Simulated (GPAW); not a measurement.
A run of GPAW 26.7.0:

Contents of run.py:

```python
from ase.dft.bandgap import bandgap
from ase.io import read, write
from ase.units import GPa
from gpaw import GPAW, PW

atoms = read('AlAs.xyz')

calc = GPAW(mode=PW(600),
            xc='PBE',
            kpts={'size': (8, 8, 8), 'gamma': True},
            occupations={'name': 'methfessel-paxton', 'order': 0, 'width': 0.013000000000000001},
            nbands=11,
            convergence={'density': 1e-05, 'energy': 1e-05},
            maxiter=150,
            txt='gpaw.txt')
atoms.calc = calc
energy = atoms.get_potential_energy()
forces = atoms.get_forces()
stress = atoms.get_stress()
calc.write('gs.gpw')
write('result.traj', atoms)
print(f'Energy: {energy:.6f} eV')
print('Forces (eV/A):')
print(forces.round(4))
print('Stress (GPa):', (stress / GPa).round(3))
print('Fermi level:', round(calc.get_fermi_level(), 4), 'eV')
print(f'Gap: {bandgap(calc)[0]:.4f} eV, direct: {bandgap(calc, direct=True)[0]:.4f} eV')
```

The input AlAs.xyz:

```xyz
2
Lattice="0.0000000000 2.8304000000 2.8304000000 2.8304000000 0.0000000000 2.8304000000 2.8304000000 2.8304000000 0.0000000000" Properties=species:S:1:pos:R:3 pbc="T T T"
As     4.2456000000      4.2456000000      4.2456000000
Al     0.0000000000      0.0000000000      0.0000000000
```

Potentials or basis: GPAW PAW data sets (gpaw-data 1.2.1), pw.

Run with:

```bash
$ OMP_NUM_THREADS=1 python run.py
```

Hardware: 1 thread of Arm Neoverse V2, on a shared host.

Task: How long does it take, and how much memory?

Result: It took 8.5 s on 1 thread of Arm Neoverse V2, on a shared host, peak memory 0.15 GiB. Counts: scf iterations 9, plane waves 1540, bands 11, k points 29.
